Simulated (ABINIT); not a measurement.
BaF2 (Frankdicksonite):

```
Ba F
1.0
     0.00000    3.10005    3.10005
     3.10005    0.00000    3.10005
     3.10005    3.10005    0.00000
Ba F
1 2
Direct
  0.00000 0.00000 0.00000
  0.75000 0.75000 0.75000
  0.25000 0.25000 0.25000
```

Base run:

- Program: ABINIT 10.8.3 (patched build)
- Functional: PBE
- Potentials or basis: JTH PAW PBE v2.0
- Cutoff: 626 eV
- k mesh: 6 × 6 × 6
- Occupations: fermi-dirac, width 0.05 eV
- Spin: no spin polarisation

Its results: band gap on the k mesh 6.78 eV, indirect (least direct gap 6.85 eV); pressure 2.1 GPa.

Q: After a change of settings the same cell gave: band gap on the k mesh 6.84 eV, indirect (least direct gap 6.85 eV); pressure 2.1 GPa. Which change was it?
A. potentials or basis from JTH PAW PBE v2.0 to PseudoDojo NC SR PBE v0.5 standard; cutoff from 626 eV to 1143 eV; k mesh from 6 × 6 × 6 to 8 × 8 × 8
B. k mesh from 6 × 6 × 6 to 3 × 3 × 3
C. functional from PBE to HCTH407; k mesh from 6 × 6 × 6 to 8 × 8 × 8
D. potentials or basis from JTH PAW PBE v2.0 to SG15 NC PBE v1.2; cutoff from 626 eV to 1143 eV; k mesh from 6 × 6 × 6 to 8 × 8 × 8

A: B.

Caveats: some runs use coarse meshes; this set's barium file shifts pressures by 1.5 GPa and gaps by 0.1 eV against other sets; spin-orbit coupling is left out, which moves the levels of the heavy elements.

Cost: 8 timed runs behind this (inputs of 3 atoms) needed 7.4 s to 13 min of wall time each (median 80 s), on one thread of Arm Neoverse V2. Among them: PBE single point (3 runs), 7.4 to 50 s each; HCTH407 band structure, 87 s; PBE band structure (3 runs), 5.1 to 13 min each. The times give a sense of scale, and aren't a controlled comparison. The hosts were shared with other jobs, which can slow a run.
